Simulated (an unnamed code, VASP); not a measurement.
# Ga35HN36 (V_Ga-H): VASP beside the unnamed code, part 2 of 2

Wanted: the spread between two codes on one cell, functional and k mesh. The cell is taken from a series of runs on this material, whose earlier steps may have relaxed, scaled, displaced or heated it; both programs get it as it stands.

VASP 6.6.1 and the unnamed code.

So far: Starting point; the unnamed code: single point, r2SCAN.

**3. VASP: single point, r2SCAN**

Level of this step: r2SCAN, spin-polarised from a ferromagnetic start; plane waves and PAW (Ga_d, N, H) (VASP).

The same cell, functional and mesh now go to VASP, with its own data sets.

Lines of VASP's logs that name or quote its potential files are left out.

File INCAR:

```
SYSTEM = Ga35HN36
PREC = Accurate
ENCUT = 580
EDIFF = 1E-06
NELM = 200
ISMEAR = 0
SIGMA = 0.01
LREAL = Auto
ALGO = Normal
METAGGA = R2SCAN
LASPH = .TRUE.
NBANDS = 368
ISPIN = 2
MAGMOM = 0 0 -0 0 0 0 0 0 0 -0 0 -0 -0 0 -0 0 0 0 -0 0 0 0 0 -0 -0 -0 -0 -0 0 -0 0 0 0 0 0 0 0.01 0 -0 0.31 0.01 0.04 -0 0 0 0 0 0.03 0.01 0 -0 0.45 0.01 0.04 0.54 0 0 0.04 -0 0.02 -0 0 -0 0.08 0.01 0 -0 -0 0 0 -0 0
LORBIT = 11
LWAVE = .FALSE.
LCHARG = .FALSE.
ISIF = 2
ISYM = 0
NUPDOWN = 2
GGA_COMPAT = .FALSE.
LMIXTAU = .TRUE.
```

File POSCAR:

```
Ga35HN36
1.0
    9.5498178172      0.0000000000      0.0000000000
   -4.7749089086      8.2703848312      0.0000000000
    0.0000000000      0.0000000000     10.3676634614
Ga N H
35 36 1
Direct
    0.2223300000      0.1112700000      0.2494600000
    0.1127500000      0.2245600000      0.4992000000
    0.2217500000      0.1108700000      0.7497600000
    0.1107100000      0.2223200000      0.9998300000
    0.2240200000      0.4450200000      0.2520000000
    0.1142100000      0.5567200000      0.5001300000
    0.2178500000      0.4418700000      0.7481700000
    0.1108900000      0.5559700000      0.9998300000
    0.2223200000      0.7775700000      0.2494800000
    0.1108400000      0.8893500000      0.4995900000
    0.2219700000      0.7776600000      0.7500200000
    0.1109900000      0.8893700000      0.9998900000
    0.5558800000      0.1117500000      0.2496600000
    0.4418600000      0.2212400000      0.4999500000
    0.5559000000      0.1112800000      0.7493900000
    0.4438300000      0.2219400000      0.9992800000
    0.5551700000      0.4448500000      0.2483200000
    0.5572900000      0.4419800000      0.7484800000
    0.4438000000      0.5553300000      0.9981300000
    0.5555300000      0.7772900000      0.2469700000
    0.4420500000      0.8893400000      0.4999300000
    0.5575500000      0.7818600000      0.7494400000
    0.4439400000      0.8897400000      0.9996700000
    0.8899100000      0.1119900000      0.2500700000
    0.7779700000      0.2228500000      0.4989900000
    0.8888900000      0.1113700000      0.7494500000
    0.7776900000      0.2228200000      0.9998700000
    0.8898500000      0.4451400000      0.2498500000
    0.7788200000      0.5583200000      0.5008900000
    0.8890700000      0.4443800000      0.7495300000
    0.7781100000      0.5561400000      0.9994400000
    0.8890700000      0.7777700000      0.2492800000
    0.7794600000      0.8895800000      0.5001100000
    0.8891800000      0.7780400000      0.7502000000
    0.7783200000      0.8899100000      0.9997500000
    0.2212300000      0.1105200000      0.4378000000
    0.1116400000      0.2223000000      0.1875400000
    0.2217200000      0.1112500000      0.9378200000
    0.1101700000      0.2208400000      0.6879100000
    0.2102700000      0.4388300000      0.4355000000
    0.1119400000      0.5558800000      0.1876600000
    0.2210000000      0.4441800000      0.9377700000
    0.1107000000      0.5560600000      0.6882900000
    0.2215900000      0.7784500000      0.4379200000
    0.1113100000      0.8888400000      0.1880500000
    0.2220000000      0.7782800000      0.9380700000
    0.1110000000      0.8886800000      0.6880600000
    0.5551000000      0.1103400000      0.4381100000
    0.4441400000      0.2217200000      0.1870500000
    0.5555300000      0.1115400000      0.9376400000
    0.4437300000      0.2209300000      0.6878700000
    0.5652600000      0.4349900000      0.4327100000
    0.4448400000      0.5556500000      0.1869100000
    0.5558300000      0.4442400000      0.9378100000
    0.4441100000      0.5552200000      0.7079300000
    0.5582500000      0.7843400000      0.4356900000
    0.4447500000      0.8892800000      0.1877900000
    0.5557300000      0.7789700000      0.9383600000
    0.4441200000      0.8891000000      0.6877500000
    0.8874000000      0.1099100000      0.4382200000
    0.7781900000      0.2226400000      0.1882100000
    0.8885200000      0.1115900000      0.9377900000
    0.7777800000      0.2223400000      0.6877100000
    0.8890100000      0.4455200000      0.4382900000
    0.7786000000      0.5560500000      0.1872600000
    0.8887900000      0.4447800000      0.9378200000
    0.7787200000      0.5561900000      0.6884100000
    0.8890700000      0.7785000000      0.4378400000
    0.7783200000      0.8893800000      0.1878500000
    0.8888100000      0.7784100000      0.9381200000
    0.7781900000      0.8890600000      0.6880300000
    0.4960400000      0.6659100000      0.4655300000
```

File KPOINTS:

```
Points of the shifted mesh
8
Reciprocal
 0.2500000000  0.2500000000  0.2500000000 1
 0.2500000000  0.2500000000  0.7500000000 1
 0.2500000000  0.7500000000  0.2500000000 1
 0.2500000000  0.7500000000  0.7500000000 1
 0.7500000000  0.2500000000  0.2500000000 1
 0.7500000000  0.2500000000  0.7500000000 1
 0.7500000000  0.7500000000  0.2500000000 1
 0.7500000000  0.7500000000  0.7500000000 1
```

The projector-augmented-wave data sets are Ga_d, N and H (PBE family, release 64).

The run is started by

```bash
$ export OMP_NUM_THREADS=3
$ mpirun -np 1 vasp_std
```

Numbers of over 12 decimals in the logs are rounded to 6 here.

Output:

```text
[banner, memory and clock lines left out]
running    1 mpi-ranks, on    1 nodes
[...]
Offloading initialized ...    1 GPUs detected
[...]
|                                                                             |
|               ----> ADVICE to this user running VASP <----                  |
|                                                                             |
|     You enforced a specific xc type in the INCAR file but a different       |
|     [... a line on the potential file left out ...]
|     I HOPE YOU KNOW WHAT YOU ARE DOING!                                     |
|                                                                             |

 LDA part: xc-table for (None), standard interpolation
 POSCAR, INCAR and KPOINTS ok, starting setup
[...]
entering main loop
       N       E                     dE             d eps       ncg     rms          rms(c)
DAV:   1     0.131156787112E+05    0.13116E+05   -0.24140E+05 11784   0.352E+03
DAV:   2     0.265907763219E+04   -0.10457E+05   -0.10003E+05 11776   0.103E+03
DAV:   3    -0.413127323565E+03   -0.30722E+04   -0.28963E+04 13816   0.359E+02
DAV:   4    -0.885257980915E+03   -0.47213E+03   -0.45888E+03 12592   0.138E+02
[...]
DAV:  20    -0.775833933885E+03    0.81795E-05   -0.22408E-05 15344   0.290E-02    0.604E-03
DAV:  21    -0.775833938347E+03   -0.44615E-05   -0.19304E-05 13152   0.140E-02    0.482E-03
DAV:  22    -0.775833937599E+03    0.74759E-06   -0.14123E-06  7320   0.139E-02
   1 F= -.77583394E+03 E0= -.77583394E+03  d E =-.398073E-12  mag=     2.0000
```

Parts of OUTCAR (step 3):

```text
  FREE ENERGIE OF THE ION-ELECTRON SYSTEM (eV)
  ---------------------------------------------------
  free  energy   TOTEN  =      -775.8339375994 eV

  energy  without entropy=     -775.8339375994  energy(sigma->0) =     -775.83393760

 magnetization (x)
# of ion       s       p       d       tot
------------------------------------------
    1       -0.000  -0.000   0.000  -0.000
    2       -0.004  -0.006   0.005  -0.004
    3       -0.000  -0.000   0.000  -0.000
    4       -0.000   0.001   0.001   0.001
    5       -0.003  -0.005   0.007  -0.001
    6       -0.004  -0.002   0.008   0.002
    7       -0.005  -0.011   0.008  -0.008
    8       -0.000   0.001   0.001   0.001
    9       -0.000  -0.000   0.000   0.000
   10       -0.000  -0.000  -0.000  -0.001
   11       -0.000   0.000   0.000   0.000
   12       -0.000  -0.000   0.000  -0.000
   13       -0.000  -0.000   0.000  -0.000
[...]
--------------------------------------------------
tot          0.022   1.352   0.082   1.456

[... 1 further part left out ...]
```

The run ends at a pressure of 1.55 GPa, with forces up to 0.091 eV/Å.

**4. Differences**

Known differences besides the potentials themselves: VASP starts from the moments at which the unnamed code ended; VASP keeps PBE cores, the unnamed code makes them for the functional; fixed occupations in the unnamed code, narrow Gaussian smearing in VASP; the cutoff is 500 eV in the unnamed code and 580 eV in VASP (PREC = Accurate, projectors in real space); site moments are counted in spheres of each program's own size. Total energies have different zeros and are not compared.

Compared:

```tsv
quantity	unnamed code	VASP	difference
total moment, fixed by the input (μB)	2.00	2.00	0.00
moment on N55 (μB)	0.54	0.51	+0.03
moment on N52 (μB)	0.45	0.43	+0.02
moment on N40 (μB)	0.31	0.28	+0.02
moment on N64 (μB)	0.08	0.07	+0.01
```

The largest component of a force difference here is 67 meV/Å.

**5. What came out**

| Property | Result |
| --- | --- |
| difference in moment on N55 (single point, r2SCAN) | 0.029 μB |
| r.m.s. force difference (single point, r2SCAN) | 10 meV/Å |

What this shows: The r.m.s. force difference is 10 meV/Å (single point, r2SCAN), within the 12 meV/Å picked in this series as the mark of a large difference. How closely two codes agree says nothing of how well the functional describes the real material.

[Lines on the potential files, build, host, timing and source positions are cut from VASP's logs without a mark.]

[Logs are printed without paths, hosts, clocks, repeated set-up lines and the standing remarks that a program may print on its own settings, such as how far it seeks lower states.]

[Hosts, paths, dates, database ids (printed as entryN), source tags and the programs' standing remarks are cut or masked in the printed files.]

[VASP runs that did not converge can be left out without a line of their own.]
